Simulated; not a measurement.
**MnAu: what the smearing changes**

Aim: hold MnAu and all else fixed and vary the smearing, to see how far energy and properties move.

Method: DFT, r2SCAN, all-electron LAPW, scalar-relativistic.

1 further run of the same task is left out (set aside as unsound or not needed).

**1. The system as given**

The structure is cubic, space group Pm-3m (No. 221). Conventional cell: a = 3.208 Å, b = 3.208 Å, c = 3.208 Å, α = 90.00°, β = 90.00°, γ = 90.00°. Around Mn (site symmetry m-3m) lie 8 Au at 2.78 Å. Around Au (site symmetry m-3m) lie 8 Mn at 2.78 Å.

As a file:

```
CELL_PARAMETERS angstrom
3.20776 0.00000 0.00000
0.00000 3.20776 0.00000
0.00000 0.00000 3.20776
ATOMIC_POSITIONS crystal
Mn 0.50000 0.50000 0.50000
Au 0.00000 0.00000 0.00000
```

The cell is one relaxed in the Materials Project, used as it stands.

Atoms are numbered in the order of the input: Mn1, Au2.

**2. With cold smearing of 0.15 eV**

input.yaml reads:

```yaml
crystal:
  lattice:
    - [3.20775807, 0.0, 0.0]
    - [0.0, 3.20775807, 0.0]
    - [0.0, 0.0, 3.20775807]
  atoms:
    - { symbol: Mn, position: [0.5, 0.5, 0.5], spin: 4.0 }
    - { symbol: Au, position: [0.0, 0.0, 0.0] }
magnetization:
  spin_polarized: true
kpoints:
  mp_grid: { grid: [13, 13, 13] }
scf:
  occupations: { method: cold, width: 0.15 }
hamiltonian:
  xc: r2scan
  pseudopotentials: { kind: all_electron, lapw: { basis_error: 0.001 } }
output:
  forces: true
  stress: true
  eigenvalues: true
```

Started as:

```bash
$ dft run input.yaml --threads 1 --pin off --max-ram 3072MiB --backend cpu --events-out ev --progress --plain --runs-dir out
```

**3. With Gaussian smearing of 0.05 eV**

input.yaml, as its differences from that of step 2:

```diff
@@ -13,3 +13,3 @@
 scf:
-  occupations: { method: cold, width: 0.15 }
+  occupations: { method: gaussian, width: 0.05 }
 hamiltonian:
```

**4. With Fermi–Dirac smearing of 0.01 eV**

input.yaml, as its differences from that of step 3:

```diff
@@ -13,3 +13,3 @@
 scf:
-  occupations: { method: gaussian, width: 0.05 }
+  occupations: { method: fermi_dirac, width: 0.01 }
 hamiltonian:
```

**5. With Fermi–Dirac smearing of 0.15 eV**

input.yaml, as its differences from that of step 4:

```diff
@@ -13,3 +13,3 @@
 scf:
-  occupations: { method: fermi_dirac, width: 0.01 }
+  occupations: { method: fermi_dirac, width: 0.15 }
 hamiltonian:
```

**6. With tetrahedron filling**

input.yaml, as its differences from that of step 5:

```diff
@@ -13,3 +13,3 @@
 scf:
-  occupations: { method: fermi_dirac, width: 0.15 }
+  occupations: { method: tetrahedron }
 hamiltonian:
```

(Steps that only read results are left out.)

Q: Predict the outcome of this session. Wanted: pressure, lowest to highest; largest moment, lowest to highest.

**Answer**, as computed:

| quantity | value |
| --- | --- |
| largest change of energy from «cold smearing of 0.15 eV» (zero smearing) | -0.6 meV/atom (tetrahedron filling) |
| pressure, lowest to highest (LAPW) | 0.20 to 0.57 GPa |
| largest moment, lowest to highest (LAPW) | 4.25 to 4.26 μB |

**Reading.** Across the runs the energy spans 0.6 meV/atom. The pressure spans 0.37 GPa (LAPW, the tetrahedron run left out, since its derivatives are unreliable). Other magnetic orders may lie lower; this is the state that the run reached. Spin-orbit coupling is left out, though the cell holds Au; in elements this heavy it can shift bands and gaps by tenths of an eV. With one magnetic atom in the cell only ferromagnetic order fits; the real order can differ.

Run times: 5 timed runs behind this (inputs of 2 atoms) took 67 to 72 s of wall time each (median 68 s), on one thread (processor not recorded). The program was a development build.
